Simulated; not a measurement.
Level of theory: DFT PBE, scalar-relativistic, plane waves, PAW. Settings: cutoff 420 eV, Γ-centred meshes spaced at most about 0.3 Å⁻¹, and about 0.25 Å⁻¹ or finer for metals (2π included), Gaussian smearing. No spin polarisation.

All energies are static (0 K, no zero-point motion).

Compare these two cells of Nb3B2, each relaxed at this level.

1.

```
CELL_PARAMETERS angstrom
-2.11547 2.11547 4.13981
2.11547 -2.11547 4.13981
2.11547 2.11547 -4.13981
ATOMIC_POSITIONS crystal
Nb 0.00000 0.00000 0.00000
Nb 0.34652 0.34652 0.00000
Nb 0.65348 0.65348 0.00000
B 0.50000 0.00000 0.50000
B 0.00000 0.50000 0.50000
```

2.

```
CELL_PARAMETERS angstrom
4.24100 0.00000 0.00000
0.00000 4.24100 0.00000
0.00000 0.00000 4.24100
ATOMIC_POSITIONS crystal
Nb 0.50000 0.00000 0.00000
Nb 0.00000 0.50000 0.00000
Nb 0.00000 0.00000 0.50000
B 0.50000 0.50000 0.50000
B 0.00000 0.00000 0.00000
```

Problem. Which is lower in energy, and by how much?

Solution. Cell 1 is lower, by 0.34 eV/atom. Cell 1 has space group I4/mmm (No. 139), 14.8 Å³/atom and no gap on its mesh; cell 2 has space group Pm-3m (No. 221), 15.3 Å³/atom and no gap. Counting B atoms around Nb (those within 1.25 times the shortest such distance or 1.15 times the sum of covalent radii), cell 1 has Nb 4 and cell 2 has Nb 2. Even the lower one lies +0.20 eV/atom against the reference forms of the elements (uncorrected), so neither is stable at this level. In cell 1, Nb on a site of symmetry 4/mmm has 4 B at 2.12 Å and 2 Nb at 2.87 Å; around Nb on a site of symmetry 4mm lie 4 B at 2.47 Å, 1 Nb at 2.54 Å and 1 Nb at 2.87 Å; B is surrounded by 2 Nb at 2.12 Å and 4 Nb at 2.47 Å. In cell 2, Nb is surrounded by 2 B at 2.12 Å, 4 B at 3.00 Å and 8 Nb at 3.00 Å; around B on its first site lie 12 Nb at 3.00 Å; around B on its second site lie 6 Nb at 2.12 Å. Both come from invented guesses. Shaken at random and relaxed again, cell 1 falls into a cell with space group Cmce (No. 64), 0.51 eV/atom lower, so it is a saddle point or a shallow minimum. The lowest form computed isn't among them: it has space group P4/mbm (No. 127), 12.7 Å³/atom, is reached from a Materials Project cell and lies 0.86 eV/atom below the best shown.

Cells without such a test can be saddle points. Some types were kept out of the candidates beforehand, so the set may lack a known form.
